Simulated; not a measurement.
## What moves the field gradients of La₂CN₃Cl?

Cell of run 1: a computed structure from the Materials Project (it need not be an observed phase), taken as it stands.

```
La C N Cl
1.0
     4.83304   -6.73716    0.00000
     4.83304    6.73716    0.00000
     0.00000    0.00000    3.95929
La C N Cl
4 2 6 2
Direct
  0.78734 0.78734 0.50000
  0.63782 0.36218 0.00000
  0.21266 0.21266 0.50000
  0.36218 0.63782 0.00000
  0.00000 0.50000 0.50000
  0.50000 0.00000 0.50000
  0.34431 0.34431 0.00000
  0.65569 0.65569 0.00000
  0.15062 0.50528 0.50000
  0.84938 0.49472 0.50000
  0.49472 0.84938 0.50000
  0.50528 0.15062 0.50000
  0.12187 0.87813 0.00000
  0.87813 0.12187 0.00000
```

Atoms are numbered from 1 in the order listed; like atoms form one site, named after its first atom.

Relaxed positions (PBE, cell held):

```
CELL_PARAMETERS angstrom
4.83304 -6.73716 0.00000
4.83304 6.73716 0.00000
0.00000 0.00000 3.95929
ATOMIC_POSITIONS crystal
La 0.78731 0.78731 0.50000
La 0.63788 0.36212 0.00000
La 0.21269 0.21269 0.50000
La 0.36212 0.63788 0.00000
C 0.00000 0.50000 0.50000
C 0.50000 0.00000 0.50000
N 0.34458 0.34458 0.00000
N 0.65542 0.65542 0.00000
N 0.15030 0.50476 0.50000
N 0.84970 0.49524 0.50000
N 0.49524 0.84970 0.50000
N 0.50476 0.15030 0.50000
Cl 0.12176 0.87824 0.00000
Cl 0.87824 0.12176 0.00000
```

All runs are DFT with the program (plane waves and PAW, scalar-relativistic unless spin–orbit coupling is named, Γ-centred meshes, Fermi–Dirac smearing where given) in this cell.

Run 1: PBE, atoms as given; 420 eV, 4×4×7 k-points, smearing 0.02 eV.
Run 2: PBE, atoms relaxed; 420 eV, 4×4×7 k-points, smearing 0.02 eV.
Run 3: r2SCAN, at the relaxed atoms; 500 eV, 4×4×7 k-points, smearing 0.02 eV.
Run 4: PBE, at the relaxed atoms; 300 eV, 4×4×7 k-points, smearing 0.02 eV; this cutoff lies below the one recommended for these PAW files.

```csv
run,La1 V_zz (η),C V_zz (η),Cl V_zz (η)
1,-15.91 (0.29),-3.47 (0.05),1.34 (0.01)
2,-15.75 (0.31),-3.48 (0.06),1.35 (0.00)
3,-15.46 (0.36),-3.96 (0.05),1.52 (0.26)
4,?,?,?
```

V_zz in 10²¹ V/m²; 3 of the 6 sets of like atoms are followed.

Q: Estimate the row of run 4.

A: La1: -15.58 (0.32); C: -2.96 (0.06); Cl: 1.35 (0.00). It lies nearest to run 1, from whose tensors on these sites it differs by 0.52 at most (largest principal value of the difference, on C). Taken one at a time, the cutoff moves the tensors on these sites by up to 0.53 (largest principal value of the change, on C), the functional (r2SCAN with its higher cutoff) by 0.51 (La1), the positions of the atoms (as given or relaxed) by 0.18 (La1).

Without spin–orbit coupling (the program notes it for La) the gradients can shift by some per cent, and by up to a factor of two, as the program warns. In run 3 the atoms aren't at the calculated equilibrium (largest force 0.67 eV/Å).

Cost: 4 timed runs behind this (inputs of 14 atoms) needed 38 s to 2 min of wall time each, on one thread of Arm Neoverse V1. Launch command: `dft run input.yaml --threads 1 --pin off --max-ram 2560MiB --backend cpu --events-out ev --progress --plain --runs-dir out`. The hosts were shared, and the program was a development build.
